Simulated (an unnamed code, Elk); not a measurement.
## What spin–orbit coupling does to the bands of Sr

```
CELL_PARAMETERS angstrom
4.31000 0.00000 0.00000
-2.15500 3.73257 0.00000
0.00000 0.00000 7.05000
ATOMIC_POSITIONS crystal
Sr 0.33333 0.66667 0.25000
Sr 0.66667 0.33333 0.75000
```

Atom numbers follow the list: Sr1, Sr2.

The cell is COD entry 1540836, as deposited and not checked against the literature; nothing was relaxed.

All numbers are computed: DFT, PBE, all-electron APW+lo, Dirac cores, scalar-relativistic bands (Elk 11.2.3 with local patches); DFT, PBE, all-electron APW+lo, Dirac cores, scalar-relativistic bands with second-variational spin-orbit coupling (Elk 11.2.3 with local patches).

Sampling and basis: a Γ-centred 9×9×5 k mesh, Fermi–Dirac smearing of 0.0816 eV, R·Kmax = 8 on the mean sphere radius, lmax = 10, no spin polarisation; local orbitals for empty d or f shells were added to the species files; the unnamed code's LAPW agrees with Elk's plain run of this crystal in finding no gap (where the two part, Elk's levels and gaps are left out).

Levels between -6 and 4 eV, each run counted from its own valence-band top where it has a gap, else its Fermi level. Scalar levels are listed once for both spins; with the coupling every spinor state is counted. Levels near the edges of the range can cross them.

**Question.** At Γ (0.000, 0.000, 0.000) the scalar-relativistic levels are -3.60, -1.11, 0.02, 2.28 (×3), 2.67 (×2), 3.18 (×2). What are they with spin–orbit coupling?

**Answer.** -3.60 (×2), -1.11 (×2), 0.02 (×2), 2.26 (×2), 2.28 (×2), 2.30 (×2), 2.65 (×2), 2.70 (×2), 3.16 (×2), 3.19 (×2).

**Question.** At L (0.500, 0.000, 0.500) the scalar-relativistic levels are -0.78 (×2), 0.22 (×2), 1.33 (×2), 2.94 (×2). What are they with spin–orbit coupling?

**Answer.** -0.78 (×4), 0.22 (×4), 1.32 (×4), 2.93 (×4).

Wall time with 2 atoms in the input: unnamed code, 9.5 s on one thread (processor not recorded). Time covers all that its run computed. Some hosts were shared, and the unnamed code was a development build.
